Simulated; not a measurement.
# Sr3ScB3O9 and a variant

Base: a COD entry whose atoms were relaxed with PBE, the cell held.

```
CELL_PARAMETERS angstrom
6.06750 3.50307 3.06133
-6.06750 3.50307 3.06133
0.00000 -7.00615 3.06133
ATOMIC_POSITIONS crystal
Sr 0.34887 0.73872 0.83804
Sr 0.83804 0.34887 0.73872
Sr 0.73872 0.83804 0.34887
Sr 0.65113 0.26128 0.16196
Sr 0.16196 0.65113 0.26128
Sr 0.26128 0.16196 0.65113
Sc 0.50000 0.50000 0.50000
Sc 0.00000 0.00000 0.00000
B 0.96027 0.71010 0.62968
B 0.62968 0.96027 0.71010
B 0.71010 0.62968 0.96027
B 0.03973 0.28990 0.37032
B 0.37032 0.03973 0.28990
B 0.28990 0.37032 0.03973
O 0.01656 0.73967 0.82681
O 0.82681 0.01656 0.73967
O 0.73967 0.82681 0.01656
O 0.98344 0.26033 0.17319
O 0.17319 0.98344 0.26033
O 0.26033 0.17319 0.98344
O 0.19074 0.44553 0.92055
O 0.92055 0.19074 0.44553
O 0.44553 0.92055 0.19074
O 0.80926 0.55447 0.07945
O 0.07945 0.80926 0.55447
O 0.55447 0.07945 0.80926
O 0.43344 0.49312 0.21551
O 0.21551 0.43344 0.49312
O 0.49312 0.21551 0.43344
O 0.56656 0.50688 0.78449
O 0.78449 0.56656 0.50688
O 0.50688 0.78449 0.56656
```

Atoms are numbered from 1 in the order listed; like atoms form one site, named after its first atom.

Computed with an electronic-structure code: DFT, PBE, plane waves and PAW, scalar-relativistic, 420 eV cutoff, Γ-centred 3×3×3 k-points, Fermi–Dirac smearing 0.02 eV.

Q: Variant: atom 19 (O) moved by 0.05 Å along (0.042, 0.015, -0.022) Å. What happens to the gradients (10²¹ V/m²)?

A: 

```csv
site,atoms,V_zz base,η base,V_zz variant,η variant
Sr1,1,-4.41,0.51,-4.43,0.52
Sr3,3,-4.41,0.51,-4.44,0.50
Sr4,4,-4.41,0.51,-4.38,0.50
Sr5,5,-4.41,0.51,-4.49,0.46
Sr6,6,-4.41,0.51,-4.46,0.44
Sc7,7,1.33,0.00,1.33,0.01
Sc8,8,-1.09,0.00,-1.01,0.21
B12,12,2.56,0.17,2.56,0.17
B13,13,2.56,0.17,2.58,0.15
O18,18,-5.83,0.76,-5.89,0.73
O19,19,-5.83,0.76,-5.79,0.68
O22,22,-6.20,0.45,-6.24,0.44
O23,23,-6.20,0.45,-6.24,0.42
O29,29,-5.58,0.80,-5.50,0.83
```

The largest change of V_zz is on O29, from -5.58 to -5.50. The whole tensor moves most on O19, by 0.83 along its most changed direction. In per cent, |V_zz| changes by -1 to +2 on Sr, -7 to 0 on Sc, 0 to +1 on B, -1 to +1 on O (all sites that start above 0.5). Where |V_zz| stays above 0.1, η moves most on Sc8, from 0.00 to 0.21. The table leaves out 13 of the 27 sites, with |V_zz| up to 6.21; their tensors move by 0.06 at most along any direction. The statements above cover all sites. The number of symmetry-distinct sites goes from 7 to 32.

Without spin–orbit coupling (the program notes it for Sr) the gradients can shift by some per cent, and by up to a factor of two, as the program warns.
For the variant: The atoms aren't relaxed after the move (largest force 0.8 eV/Å).

Cost: of two timed runs behind this (inputs of 32 atoms), the shorter took 39 s of wall time and the longer 41 s, on 4 threads of Arm Neoverse V1. Launch command: `dft run input.yaml --threads 4 --pin off --max-ram 8192MiB --backend cpu --events-out ev --progress --plain --runs-dir out`. The hosts were shared, so the times are rough. The program was a development build.
